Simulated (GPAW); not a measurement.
Runs of GPAW 26.7.0 on SrC2. It takes space group I4/mmm (No. 139, tetragonal). Conventional cell: a = 4.114 Å, b = 4.114 Å, c = 6.766 Å, α = 90.00°, β = 90.00°, γ = 90.00°. Around Sr (site symmetry 4/mmm) lie 10 C at 2.79 to 2.97 Å. Around C (site symmetry 4mm) lie 1 C at 1.19 Å. 

```tsv
task	level	potentials or basis	k mesh	cutoff (eV)	smearing	band path	band points	response ecut	response k mesh	response bands	gap on the mesh (eV)	pressure (GPa)	largest force (eV/Å)
band structure	PBEsol	PAW data sets generated in the run's folder for this functional, pw	7 × 7 × 7	800	fermi-dirac 0.05 eV	GXYSGZS1NPY1Z,XP	60	-	-	-	1.88	5.2	6.72
single point	PBEsol	PAW data sets generated in the run's folder for this functional, pw	9 × 9 × 9	800	fermi-dirac 0.05 eV	-	-	-	-	-	1.86	5.2	6.72
band structure	r2SCAN	GPAW PAW data sets (gpaw-data 1.2.1), pw	7 × 7 × 7	800	fermi-dirac 0.05 eV	GXYSGZS1NPY1Z,XP	60	-	-	-	(a)	(b)	6.04
dielectric tensor	LDA	the program's PAW data sets (release 1.2.1) made for this functional, pw	7 × 7 × 7	600	fermi-dirac 0.001 eV	-	-	80 eV	14 × 14 × 14	39	1.85	-	-
band structure	LDA	the program's PAW data sets (release 1.2.1) made for this functional, pw	7 × 7 × 7	800	fermi-dirac 0.05 eV	GXYSGZS1NPY1Z,XP	60	-	-	-	1.85	2.7	6.10
```

Alike in all rows: no spin polarisation; cell as given.

**Question.** Estimate the missing entries.

**Answer.** (a) 2.34; (b) 6.0.

Caveats: forces of over 1 eV/Å show positions far from the minimum, so gaps and moduli don't describe the material at rest (some runs); an odd mesh through Γ misses points on the zone boundary, where band edges often lie (some runs); the PAW data sets were made with another functional, which shifts forces and pressure a little (some runs); the long-wavelength limit can be off by a per cent or two (some runs).

A k mesh can miss the band edges, and the runs leave out spin-orbit coupling on Sr.

Not every run made on this cell is shown here.

Time and hardware: 5 timed runs behind this (inputs of 3 atoms) needed 84 s to 13 min of wall time each (median 1.7 min), on one thread of Arm Neoverse V1 or Arm Neoverse V2. Of these: PBEsol single point, 84 s; LDA band structure, 98 s; PBEsol band structure, 1.7 min; r2SCAN band structure, 5.9 min. Each time covers all that its run computed. The hosts were shared with other jobs, which can slow a run.
